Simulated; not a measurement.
## BCl3: ¹¹B NMR of the central transition

Cell: a structure deposited in the COD, ions relaxed with r2SCAN at fixed cell.

```cif
data_BCl3
_symmetry_space_group_name_H-M 'P6_3/m'
_symmetry_Int_Tables_number 176
_cell_length_a 6.0800
_cell_length_b 6.0800
_cell_length_c 6.5500
_cell_angle_alpha 90.000
_cell_angle_beta 90.000
_cell_angle_gamma 120.000
loop_
_atom_site_label
_atom_site_type_symbol
_atom_site_symmetry_multiplicity
_atom_site_Wyckoff_symbol
_atom_site_fract_x
_atom_site_fract_y
_atom_site_fract_z
B B 2 c 0.3333 0.6667 0.2500
Cl Cl 6 h 0.0556 0.3728 0.2500
```

One atom of each set is listed.

All values are calculated (DFT, r2SCAN, plane waves and PAW, scalar-relativistic, 500 eV cutoff, Γ-centred 6×6×5 k-points, Fermi–Dirac smearing 0.01 eV), not measured.

¹¹B has I = 3/2 and Q = 40.59 mb (Pyykkö 2018); at 18.8 T its Larmor frequency is ν₀ = 256.9 MHz. Only the quadrupole interaction is simulated: positions count from each site's isotropic chemical shift, and J coupling is left out, as are shift anisotropy and dipolar coupling, which fast spinning averages.

Task: Simulate the second-order pattern (fast magic-angle spinning, Gaussian broadening 0.04 kHz) of site B (3 Cl at 1.74 Å).

Result: The calculation gives C_Q = 2.36 MHz and η = 0.00, so ν_Q = 1.18 MHz and the centre of gravity lies at -2.11 ppm (-0.543 kHz).

```json
{"offset (kHz)": "-1.403", "height": "0"}
{"offset (kHz)": "-1.348", "height": "4"}
{"offset (kHz)": "-1.293", "height": "6"}
{"offset (kHz)": "-1.237", "height": "6"}
{"offset (kHz)": "-1.182", "height": "6"}
{"offset (kHz)": "-1.127", "height": "6"}
{"offset (kHz)": "-1.071", "height": "7"}
{"offset (kHz)": "-1.016", "height": "7"}
{"offset (kHz)": "-0.960", "height": "7"}
{"offset (kHz)": "-0.905", "height": "9"}
{"offset (kHz)": "-0.850", "height": "78"}
{"offset (kHz)": "-0.794", "height": "74"}
{"offset (kHz)": "-0.739", "height": "53"}
{"offset (kHz)": "-0.684", "height": "47"}
{"offset (kHz)": "-0.628", "height": "44"}
{"offset (kHz)": "-0.573", "height": "43"}
{"offset (kHz)": "-0.517", "height": "43"}
{"offset (kHz)": "-0.462", "height": "45"}
{"offset (kHz)": "-0.407", "height": "47"}
{"offset (kHz)": "-0.351", "height": "53"}
{"offset (kHz)": "-0.296", "height": "64"}
{"offset (kHz)": "-0.241", "height": "100"}
{"offset (kHz)": "-0.185", "height": "85"}
{"offset (kHz)": "-0.130", "height": "1"}
```

An axis of threefold or higher order runs through B, so V_zz lies along it and η is zero.

Cost: the run behind this (8 atoms in its input) took 3.5 min of wall time on one thread of Arm Neoverse N1, with a peak memory of 0.98 GiB. The command was `dft run input.yaml --threads 1 --pin off --max-ram 3072MiB --backend cpu --events-out ev --progress --plain --runs-dir out`. The host was shared, and the program was a development build.
